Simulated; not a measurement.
Crystal: HfTe2.

```xyz
3
Lattice="3.9924 0.0000 0.0000 -1.9962 3.4575 0.0000 0.0000 0.0000 7.0324" Properties=species:S:1:pos:R:3 pbc="T T T"
Hf    0.0000    0.0000    0.0000
Te    1.9962    1.1525    5.2933
Te    0.0000    2.3050    1.7391
```

The cell is a database's computed one.

Base run:

```yaml
Program: an electronic-structure code
Functional: PBE
Potentials_or_basis: built-in PAW earlier set
Cutoff: "640 eV (not typed: the program's choice for these potentials)"
k_mesh: 8 × 8 × 4
Occupations: fermi-dirac, width 0.05 eV
Spin: no spin polarisation
```

Its results: band gap on the k mesh none (metal or under the smearing width); pressure 0.7 GPa; largest force 0.227 eV/Å.

**Question.** The run is repeated on the same cell with these changes: functional from PBE to LDA; potentials or basis from built-in PAW earlier set to built-in PAW; cutoff from 640 eV (not typed: the program's choice for these potentials) to 420 eV (not typed: the program's choice for these potentials). What comes out?

**Answer.** Band gap on the k mesh none (metal or under the smearing width); pressure -3.7 GPa; largest force 0.215 eV/Å.

Caveats: spin-orbit coupling is left out, which moves the levels of the heavy elements; this functional lacks dispersion, which binds the layers, so the pressure and a relaxed spacing across them are unreliable (some runs); the PAW data sets come from PBE, with cores solved anew for the run's functional, which leaves a small shift of forces and pressure (some runs).

Wall time of the runs with 3 atoms in the input: LDA band structure, 11 s; PBE band structure, 16 s. They ran on 2 threads of Arm Neoverse V2. Launch command: `dft run input.yaml --threads 2 --pin off --max-ram 5120MiB --backend cpu --events-out ev --progress --plain --runs-dir out`. This isn't a like-for-like benchmark. The hosts were shared, so the times are rough. The program was a development build.
